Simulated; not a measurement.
Bulk crystal (Ti6O) after relaxation:

```cif
data_structure
_symmetry_space_group_name_H-M 'P-31m'
_symmetry_Int_Tables_number 162
_cell_length_a 5.1149
_cell_length_b 5.1149
_cell_length_c 4.7492
_cell_angle_alpha 90.000
_cell_angle_beta 90.000
_cell_angle_gamma 120.000
_cell_volume 107.60
loop_
_atom_site_label
_atom_site_type_symbol
_atom_site_symmetry_multiplicity
_atom_site_Wyckoff_symbol
_atom_site_fract_x
_atom_site_fract_y
_atom_site_fract_z
_atom_site_occupancy
Ti1 Ti 6 k 0.33114 0.00000 0.26027 1
O1 O 1 a 0.00000 0.00000 0.00000 1
```

Miller indices refer to the conventional cell of P-31m (No. 162), a = 5.115 Å, b = 5.115 Å, c = 4.749 Å, α = 90.00°, β = 90.00°, γ = 120.00°.

Method: DFT PBE, scalar-relativistic, plane waves, PAW. Cutoff 420 eV, Gaussian smearing of 0.10 eV, no spin polarisation. A dipole correction acts along the normal.

The slab isn't stoichiometric, so its surface energy depends on the chemical potentials; it is given with the excess atoms taken from the element's standard state, a limit at which the compound may itself be unstable, so the figure can be too low.

A relaxed slab with low-index faces, about a nanometre thick, has these properties:

```json
{
 "Surface energy with the excess atoms taken from the elements": "1.92 J/m²",
 "Work function": "4.39 eV"
}
```

Q: Which low-index plane was cut, and which atoms end it?

A: The (001) plane, with Ti in the top plane and Ti in the bottom one as cut, before relaxation. The planes from bottom to top: Ti3, Ti3, O, Ti3, Ti3, O, Ti3, Ti3.

Spin polarisation was left out, and a magnetic state may lie lower.

Time and hardware: 6 of the runs behind this (inputs of 2 to 20 atoms) took 3.5 s to 3 min of wall time each (median 40 s), on 1 to 4 threads of Intel Xeon 6975P-C (Granite Rapids) or Intel Xeon Platinum 8488C (Sapphire Rapids), where recorded. Of these: PBE single point (2 runs, 7 to 20 atoms), 3.5 to 40 s each on 2 to 4 threads; PBE relaxation (20 atoms), 3 min on 2 threads. Each time covers all that its run computed. Some hosts were shared with other jobs. The program was a development build.
